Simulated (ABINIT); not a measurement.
Runs of ABINIT 10.8.3 (patched build) on AlN. The structure is hexagonal, space group P6_3mc (No. 186). The conventional cell has a = 3.113 Å, b = 3.113 Å, c = 4.981 Å, α = 90.00°, β = 90.00°, γ = 120.00°. Al (site symmetry 3m) is surrounded by 4 N at 1.89 Å. N (site symmetry 3m) has 4 Al at 1.89 Å as nearest neighbours. 

```csv
task,level,potentials or basis,cell,k mesh,cutoff (eV),smearing,fine-grid cutoff,cutoff smearing ecutsm (Ha),stop of the response cycle (tolvrs),acoustic sum rule (asr),ions in elastic constants,mesh quality,gap on the mesh (eV),pressure (GPa),largest force (eV/Å)
band structure,revPBE,JTH PAW PBE v2.0,as given,10 × 10 × 6,680,fermi-dirac 0.05 eV,1278.94 eV,-,-,-,-,not flagged,(b),-,0.14
band structure,BP86,JTH PAW PBE v2.0,as given,10 × 10 × 6,680,fermi-dirac 0.05 eV,1278.94 eV,-,-,-,-,not flagged,4.27,-,(c)
elastic constants,PBEsol,PseudoDojo NC SR PBEsol v0.4.1 standard,cell relaxed at zero pressure by an earlier run,"6 × 6 × 4, shifted",980,fixed,-,0.5,1e-10,2,relaxed,coarse,-,0.0,-
single point,PBEsol,JTH PAW PBE v2.0,as given,6 × 6 × 4,680,fermi-dirac 0.05 eV,1278.94 eV,-,-,-,-,not flagged,4.12,-,(a)
single point,PBEsol,PseudoDojo NC SR PBEsol v0.4.1 standard,cell relaxed,8 × 8 × 4,980,fermi-dirac 0.05 eV,-,-,-,-,-,not flagged,4.10,-0.4,-
```

Alike in all rows: no spin polarisation.

Problem. Estimate the missing entries.

Solution. (a) 0.13; (b) 4.23; (c) 0.12.

Caveats: some runs use coarse meshes; the PAW data sets were made with another functional, which shifts forces and pressure a little (some runs); the cutoff is too low for elastic constants (some runs).

A k mesh can miss the band edges.

Wall time of the runs with 4 atoms in the input: PBEsol single point (2 runs), 24 s each; revPBE band structure, 67 s; BP86 band structure, 71 s; PBEsol elastic-constant run, 7.6 min. They ran on one thread of Arm Neoverse V1 or Arm Neoverse V2. Each time covers all that its run computed. The hosts were shared with other jobs.
